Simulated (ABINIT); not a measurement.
# SrNbO3 (Pm-3m) in ABINIT: notebook

The runs below take SrNbO3 through equation of state, with LDA, PBEsol.

Program: ABINIT 10.8.3 (patched build). These are calculated values, not measurements. Logs are shortened: lines on timing, memory, paths and dates and some standing lists are left out, and cuts for length are marked. The log counts tension as positive stress, the text compression.

## 1. The structure

It takes space group Pm-3m (No. 221, cubic). The conventional cell has a = 4.070 Å, b = 4.070 Å, c = 4.070 Å, α = 90.00°, β = 90.00°, γ = 90.00°. Nb (site symmetry m-3m) is surrounded by 6 O at 2.03 Å. Sr (site symmetry m-3m) has 12 O at 2.88 Å as nearest neighbours. Around O (site symmetry 4/mmm) lie 2 Nb at 2.03 Å.

The cell comes from a database or a generator and needn't be the stable form of this composition.

## 2. Equation of state, LDA

Input file run.abi:

```
# Datasets: one volume each
ndtset 7
getwfk -1
scalecart1 3*0.9795861087
scalecart2 3*0.9864848297
scalecart3 3*0.9932883884
scalecart4 3*1.0000000000
scalecart5 3*1.0066227096
scalecart6 3*1.0131594038
scalecart7 3*1.0196128224

# Pseudopotentials
pp_dirpath "./"
pseudos "Nb.LDA_PW-JTH.xml, Sr.LDA_PW-JTH.xml, O.LDA_PW-JTH.xml"

# Structure
acell 3*1.0
rprim
     7.6905990524     0.0000000000     0.0000000000
     0.0000000000     7.6905990524     0.0000000000
     0.0000000000     0.0000000000     7.6905990524
ntypat 3
znucl 41 38 8
natom 5
typat 1 2 3 3 3
xred
     0.0000000000     0.0000000000     0.0000000000
     0.5000000000     0.5000000000     0.5000000000
     0.5000000000     0.0000000000     0.0000000000
     0.0000000000     0.0000000000     0.5000000000
     0.0000000000     0.5000000000     0.0000000000

# Plane-wave basis
ecut 23.0
pawecutdg 45.0

# k points
kptopt 1
ngkpt 7 7 7
nshiftk 1
shiftk 0.0 0.0 0.0

# Exchange and correlation
ixc 7

# Bands and occupations
nband 25
occopt 3
tsmear 0.00183747

# SCF cycle
nstep 100
tolvrs 1.0e-9

# Output
iomode 3
prtwf 1
prtden 0
prteig 0
prtebands 0
enunit 1
```

Potentials or basis: JTH PAW LDA v2.0.

On the command line:

```sh
$ abinit run.abi > log 2>&1
```

run.abo:

```text
.Version 10.8.3 of ABINIT
 DATASET    1 : space group Pm -3 m (#221); Bravais cP (primitive cubic)
================================================================================
 Values of the parameters that define the memory need for DATASET  1.
     intxc =       0    ionmov =       0      iscf =      17    lmnmax =      18
     lnmax =       6     mgfft =      36  mpssoang =       3    mqgrid =    3001
     natom =       5  nloc_mem =       2    nspden =       1   nspinor =       1
    nsppol =       1      nsym =      48    n1xccc =       1    ntypat =       3
    occopt =       3   xclevel =       1
       mpw =        2275          nfft =       46656          nkpt =          20
 PAW method is used; the additional fine FFT grid is defined by:
   mgfftf=        48    nfftf =    110592
================================================================================
================================================================================
[... 71 lines left out ...]
 DATASET    7 : space group Pm -3 m (#221); Bravais cP (primitive cubic)
================================================================================
 Values of the parameters that define the memory need for DATASET  7.
     intxc =       0    ionmov =       0      iscf =      17    lmnmax =      18
     lnmax =       6     mgfft =      36  mpssoang =       3    mqgrid =    3001
     natom =       5  nloc_mem =       2    nspden =       1   nspinor =       1
    nsppol =       1      nsym =      48    n1xccc =       1    ntypat =       3
    occopt =       3   xclevel =       1
       mpw =        2558          nfft =       46656          nkpt =          20
 PAW method is used; the additional fine FFT grid is defined by:
   mgfftf=        48    nfftf =    110592
================================================================================
================================================================================

--------------------------------------------------------------------------------
------------- Echo of variables that govern the present computation ------------
--------------------------------------------------------------------------------
 -outvars: echo values of preprocessed input variables --------
            acell      1.0000000000E+00  1.0000000000E+00  1.0000000000E+00 Bohr
              amu      9.29063800E+01  8.76200000E+01  1.59994000E+01
             ecut      2.30000000E+01 Hartree
           enunit           1
           getwfk          -1
              ixc           7
           jdtset        1    2    3    4    5    6    7
         kptrlatt        7    0    0      0    7    0      0    0    7
          kptrlen1     5.27352280E+01
          kptrlen2     5.31066151E+01
          kptrlen3     5.34728792E+01
          kptrlen4     5.38341934E+01
          kptrlen5     5.41907216E+01
          kptrlen6     5.45426193E+01
          kptrlen7     5.48900338E+01
            natom           5
            nband          25
           ndtset           7
[... 176 lines left out ...]

- pspini: atom type   2  psp file is ./Sr.LDA_PW-JTH.xml
 Pseudopotential format is: paw10
 basis_size (lnmax)=  6 (lmn_size= 18), orbitals=   0   0   1   1   2   2
 Spheres core radius: rc_sph= 2.20669967
 Shapefunction is SIN type: shapef(r)=[sin(pi*r/rshp)/(pi*r/rshp)]**2
 Radius for shape functions =  1.70850426
 Compensation charge density is not taken into account in XC energy/potential

- pspini: atom type   3  psp file is ./O.LDA_PW-JTH.xml
 Pseudopotential format is: paw10
 basis_size (lnmax)=  4 (lmn_size=  8), orbitals=   0   0   1   1
 Spheres core radius: rc_sph= 1.41465230
 Shapefunction is SIN type: shapef(r)=[sin(pi*r/rshp)/(pi*r/rshp)]**2
 Radius for shape functions =  1.20231231
 Compensation charge density is not taken into account in XC energy/potential

   2.15553781E+03                                ecore*ucvol(ha*bohr**3)
--------------------------------------------------------------------------------

================================================================================

--- !BeginCycle
iteration_state: {dtset: 1, }
solver: {iscf: 17, nstep: 100, nline: 4, wfoptalg: 10, }
tolerances: {tolvrs: 1.00E-09, }
...
[... 1402 lines left out ...]
-Cartesian components of stress tensor (GPa)         [Pressure= -1.9383E+01 GPa]
- sigma(1 1)=  1.93832778E+01  sigma(3 2)=  0.00000000E+00
- sigma(2 2)=  1.93832778E+01  sigma(3 1)=  0.00000000E+00
- sigma(3 3)=  1.93832778E+01  sigma(2 1)=  0.00000000E+00

== END DATASET(S) ==============================================================
================================================================================

 -outvars: echo values of variables after computation  --------
            acell      1.0000000000E+00  1.0000000000E+00  1.0000000000E+00 Bohr
           etotal1    -1.3764992431E+02
           etotal2    -1.3764906037E+02
           etotal3    -1.3764701709E+02
           etotal4    -1.3764392787E+02
           etotal5    -1.3763991455E+02
           etotal6    -1.3763507237E+02
           etotal7    -1.3762949743E+02
            fcart1    -0.0000000000E+00 -0.0000000000E+00 -0.0000000000E+00
                      -0.0000000000E+00 -0.0000000000E+00 -0.0000000000E+00
                      -0.0000000000E+00 -0.0000000000E+00 -0.0000000000E+00
                      -0.0000000000E+00 -0.0000000000E+00 -0.0000000000E+00
                      -0.0000000000E+00 -0.0000000000E+00 -0.0000000000E+00
            fcart2    -0.0000000000E+00 -0.0000000000E+00 -0.0000000000E+00
                      -0.0000000000E+00 -0.0000000000E+00 -0.0000000000E+00
                      -0.0000000000E+00 -0.0000000000E+00 -0.0000000000E+00
                      -0.0000000000E+00 -0.0000000000E+00 -0.0000000000E+00
                      -0.0000000000E+00 -0.0000000000E+00 -0.0000000000E+00
[... 80 lines left out ...]
           xangst5     0.0000000000E+00  0.0000000000E+00  0.0000000000E+00
                       2.0483210637E+00  2.0483210637E+00  2.0483210637E+00
                       2.0483210637E+00  0.0000000000E+00  0.0000000000E+00
                       0.0000000000E+00  0.0000000000E+00  2.0483210637E+00
                       0.0000000000E+00  2.0483210637E+00  0.0000000000E+00
           xangst6     0.0000000000E+00  0.0000000000E+00  0.0000000000E+00
                       2.0616222224E+00  2.0616222224E+00  2.0616222224E+00
                       2.0616222224E+00  0.0000000000E+00  0.0000000000E+00
                       0.0000000000E+00  0.0000000000E+00  2.0616222224E+00
                       0.0000000000E+00  2.0616222224E+00  0.0000000000E+00
           xangst7     0.0000000000E+00  0.0000000000E+00  0.0000000000E+00
                       2.0747539282E+00  2.0747539282E+00  2.0747539282E+00
                       2.0747539282E+00  0.0000000000E+00  0.0000000000E+00
                       0.0000000000E+00  0.0000000000E+00  2.0747539282E+00
                       0.0000000000E+00  2.0747539282E+00  0.0000000000E+00
             xred      0.0000000000E+00  0.0000000000E+00  0.0000000000E+00
                       5.0000000000E-01  5.0000000000E-01  5.0000000000E-01
                       5.0000000000E-01  0.0000000000E+00  0.0000000000E+00
                       0.0000000000E+00  0.0000000000E+00  5.0000000000E-01
                       0.0000000000E+00  5.0000000000E-01  0.0000000000E+00
 Calculation completed.
```

Run time: 4 min. Hardware: 1 thread of Intel Xeon Platinum 8488C (Sapphire Rapids), shared host; peak memory 0.15 GiB.

What came out:

| Property | Result |
| --- | --- |
| Equilibrium volume | 12.63 Å³/atom (rough: see the caveat) |
| Bulk modulus | 204 GPa (rough) |

Energy against volume, from the lowest point:
| volume (Å³/atom) | energy (meV/atom) |
| --- | --- |
| 12.672 | 0.00 |
| 12.942 | 4.70 |
| 13.211 | 15.82 |
| 13.481 | 32.63 |
| 13.750 | 54.48 |
| 14.020 | 80.83 |
| 14.290 | 111.17 |

Caveat: pressures at fixed basis lie under the slope of the energies; the minimum lies near or beyond the end of the volumes run.

## 3. Equation of state, PBEsol

run.abi, as its differences from that of step 2:

```diff
@@ -13,3 +13,3 @@
 pp_dirpath "./"
-pseudos "Nb.LDA_PW-JTH.xml, Sr.LDA_PW-JTH.xml, O.LDA_PW-JTH.xml"
+pseudos "Nb.GGA_PBE-JTH.xml, Sr.GGA_PBE-JTH.xml, O.GGA_PBE-JTH.xml"
 
@@ -35,2 +35,3 @@
 pawecutdg 45.0
+pawxcdev 0
 
@@ -43,3 +44,3 @@
 # Exchange and correlation
-ixc 7
+ixc -116133
```

Potentials or basis: JTH PAW PBE v2.0.

On the command line:

```sh
$ abinit run.abi > log 2>&1
```

run.abo:

```text
.Version 10.8.3 of ABINIT
 DATASET    1 : space group Pm -3 m (#221); Bravais cP (primitive cubic)
================================================================================
 Values of the parameters that define the memory need for DATASET  1.
     intxc =       0    ionmov =       0      iscf =      17    lmnmax =      18
     lnmax =       6     mgfft =      36  mpssoang =       3    mqgrid =    3001
     natom =       5  nloc_mem =       2    nspden =       1   nspinor =       1
    nsppol =       1      nsym =      48    n1xccc =       1    ntypat =       3
    occopt =       3   xclevel =       2
       mpw =        2275          nfft =       46656          nkpt =          20
 PAW method is used; the additional fine FFT grid is defined by:
   mgfftf=        48    nfftf =    110592
================================================================================
================================================================================
[... 71 lines left out ...]
 DATASET    7 : space group Pm -3 m (#221); Bravais cP (primitive cubic)
================================================================================
 Values of the parameters that define the memory need for DATASET  7.
     intxc =       0    ionmov =       0      iscf =      17    lmnmax =      18
     lnmax =       6     mgfft =      36  mpssoang =       3    mqgrid =    3001
     natom =       5  nloc_mem =       2    nspden =       1   nspinor =       1
    nsppol =       1      nsym =      48    n1xccc =       1    ntypat =       3
    occopt =       3   xclevel =       2
       mpw =        2558          nfft =       46656          nkpt =          20
 PAW method is used; the additional fine FFT grid is defined by:
   mgfftf=        48    nfftf =    110592
================================================================================
================================================================================

--------------------------------------------------------------------------------
------------- Echo of variables that govern the present computation ------------
--------------------------------------------------------------------------------
 -outvars: echo values of preprocessed input variables --------
            acell      1.0000000000E+00  1.0000000000E+00  1.0000000000E+00 Bohr
              amu      9.29063800E+01  8.76200000E+01  1.59994000E+01
             ecut      2.30000000E+01 Hartree
           enunit           1
           getwfk          -1
              ixc     -116133
           jdtset        1    2    3    4    5    6    7
         kptrlatt        7    0    0      0    7    0      0    0    7
          kptrlen1     5.27352280E+01
          kptrlen2     5.31066151E+01
          kptrlen3     5.34728792E+01
          kptrlen4     5.38341934E+01
          kptrlen5     5.41907216E+01
          kptrlen6     5.45426193E+01
          kptrlen7     5.48900338E+01
            natom           5
            nband          25
           ndtset           7
            ngfft          36      36      36
          ngfftdg          48      48      48
             nkpt          20
            nstep         100
             nsym          48
           ntypat           3
           occopt           3
        pawecutdg      4.50000000E+01 Hartree
         pawxcdev           0
           prtden           0
        prtebands           0
           prteig           0
            rprim1     7.5336039993E+00  0.0000000000E+00  0.0000000000E+00
                       0.0000000000E+00  7.5336039993E+00  0.0000000000E+00
                       0.0000000000E+00  0.0000000000E+00  7.5336039993E+00
            rprim2     7.5866592965E+00  0.0000000000E+00  0.0000000000E+00
[... 95 lines left out ...]
                       0.0000000000E+00  0.0000000000E+00  5.0000000000E-01
                       0.0000000000E+00  5.0000000000E-01  0.0000000000E+00
            znucl       41.00000   38.00000    8.00000

================================================================================

 chkinp: Checking input parameters for consistency, jdtset=   1.

 chkinp: Checking input parameters for consistency, jdtset=   2.
[... 31 lines left out ...]
 getcut: wavevector=  0.0000  0.0000  0.0000  ngfft=  36  36  36
         ecut(hartree)=     23.000   => boxcut(ratio)=   2.21345

 getcut : COMMENT -
  Note that boxcut > 2.2 ; recall that boxcut=Gcut(box)/Gcut(sphere) = 2
  is sufficient for exact treatment of convolution.
  Such a large boxcut is a waste : you could raise ecut
  e.g. ecut=   28.171449 Hartrees makes boxcut=2

 Fine grid specifications (used for densities):

 getcut: wavevector=  0.0000  0.0000  0.0000  ngfft=  48  48  48
         ecut(hartree)=     45.000   => boxcut(ratio)=   2.10993

--- Pseudopotential description ------------------------------------------------
- pspini: atom type   1  psp file is ./Nb.GGA_PBE-JTH.xml
 Pseudopotential format is: paw10
 basis_size (lnmax)=  6 (lmn_size= 18), orbitals=   0   0   1   1   2   2
 Spheres core radius: rc_sph= 2.22094190
 Shapefunction is BESSEL type: shapef(r,l)=aa(1,l)*jl(q(1,l)*r)+aa(2,l)*jl(q(2,l)*r)
 Radius for shape functions =  1.90969629
 Compensation charge density is not taken into account in XC energy/potential

- pspini: atom type   2  psp file is ./Sr.GGA_PBE-JTH.xml
 Pseudopotential format is: paw10
 basis_size (lnmax)=  6 (lmn_size= 18), orbitals=   0   0   1   1   2   2
 Spheres core radius: rc_sph= 2.20669967
 Shapefunction is SIN type: shapef(r)=[sin(pi*r/rshp)/(pi*r/rshp)]**2
 Radius for shape functions =  1.70850426
 Compensation charge density is not taken into account in XC energy/potential

- pspini: atom type   3  psp file is ./O.GGA_PBE-JTH.xml
 Pseudopotential format is: paw10
 basis_size (lnmax)=  4 (lmn_size=  8), orbitals=   0   0   1   1
 Spheres core radius: rc_sph= 1.41465230
 Shapefunction is SIN type: shapef(r)=[sin(pi*r/rshp)/(pi*r/rshp)]**2
 Radius for shape functions =  1.20231231
 Compensation charge density is not taken into account in XC energy/potential

   2.16294455E+03                                ecore*ucvol(ha*bohr**3)
--------------------------------------------------------------------------------

================================================================================

--- !BeginCycle
iteration_state: {dtset: 1, }
solver: {iscf: 17, nstep: 100, nline: 4, wfoptalg: 10, }
tolerances: {tolvrs: 1.00E-09, }
...
[... 1382 lines left out ...]
-Cartesian components of stress tensor (GPa)         [Pressure= -1.5179E+01 GPa]
- sigma(1 1)=  1.51785790E+01  sigma(3 2)=  0.00000000E+00
- sigma(2 2)=  1.51785790E+01  sigma(3 1)=  0.00000000E+00
- sigma(3 3)=  1.51785790E+01  sigma(2 1)=  0.00000000E+00

== END DATASET(S) ==============================================================
================================================================================

 -outvars: echo values of variables after computation  --------
            acell      1.0000000000E+00  1.0000000000E+00  1.0000000000E+00 Bohr
           etotal1    -1.3714571135E+02
           etotal2    -1.3714638688E+02
           etotal3    -1.3714583453E+02
           etotal4    -1.3714419001E+02
           etotal5    -1.3714157705E+02
           etotal6    -1.3713809331E+02
           etotal7    -1.3713383660E+02
            fcart1    -0.0000000000E+00 -0.0000000000E+00 -0.0000000000E+00
                      -0.0000000000E+00 -0.0000000000E+00 -0.0000000000E+00
                      -0.0000000000E+00 -0.0000000000E+00 -0.0000000000E+00
                      -0.0000000000E+00 -0.0000000000E+00 -0.0000000000E+00
                      -0.0000000000E+00 -0.0000000000E+00 -0.0000000000E+00
            fcart2    -0.0000000000E+00 -0.0000000000E+00 -0.0000000000E+00
                      -0.0000000000E+00 -0.0000000000E+00 -0.0000000000E+00
                      -0.0000000000E+00 -0.0000000000E+00 -0.0000000000E+00
                      -0.0000000000E+00 -0.0000000000E+00 -0.0000000000E+00
                      -0.0000000000E+00 -0.0000000000E+00 -0.0000000000E+00
[... 80 lines left out ...]
           xangst5     0.0000000000E+00  0.0000000000E+00  0.0000000000E+00
                       2.0483210637E+00  2.0483210637E+00  2.0483210637E+00
                       2.0483210637E+00  0.0000000000E+00  0.0000000000E+00
                       0.0000000000E+00  0.0000000000E+00  2.0483210637E+00
                       0.0000000000E+00  2.0483210637E+00  0.0000000000E+00
           xangst6     0.0000000000E+00  0.0000000000E+00  0.0000000000E+00
                       2.0616222224E+00  2.0616222224E+00  2.0616222224E+00
                       2.0616222224E+00  0.0000000000E+00  0.0000000000E+00
                       0.0000000000E+00  0.0000000000E+00  2.0616222224E+00
                       0.0000000000E+00  2.0616222224E+00  0.0000000000E+00
           xangst7     0.0000000000E+00  0.0000000000E+00  0.0000000000E+00
                       2.0747539282E+00  2.0747539282E+00  2.0747539282E+00
                       2.0747539282E+00  0.0000000000E+00  0.0000000000E+00
                       0.0000000000E+00  0.0000000000E+00  2.0747539282E+00
                       0.0000000000E+00  2.0747539282E+00  0.0000000000E+00
             xred      0.0000000000E+00  0.0000000000E+00  0.0000000000E+00
                       5.0000000000E-01  5.0000000000E-01  5.0000000000E-01
                       5.0000000000E-01  0.0000000000E+00  0.0000000000E+00
                       0.0000000000E+00  0.0000000000E+00  5.0000000000E-01
                       0.0000000000E+00  5.0000000000E-01  0.0000000000E+00
 Calculation completed.
```

It took 5.5 min on 1 thread of Intel Xeon Platinum 8488C (Sapphire Rapids), shared host; peak memory 0.17 GiB.

What came out:

```
Equilibrium volume                      : 12.95 Å³/atom
Bulk modulus                            : 189 GPa
Pressure derivative of the bulk modulus : 4.5
```

Energy against volume, from the lowest point:
```
volume (Å³/atom)  energy (meV/atom)
          12.672               3.68
          12.942               0.00
          13.211               3.01
          13.481              11.96
          13.750              26.18
          14.020              45.14
          14.290              68.30
```

Caveat: pressures at fixed basis lie under the slope of the energies; the PAW data sets were made with another functional, which shifts forces and pressure a little.
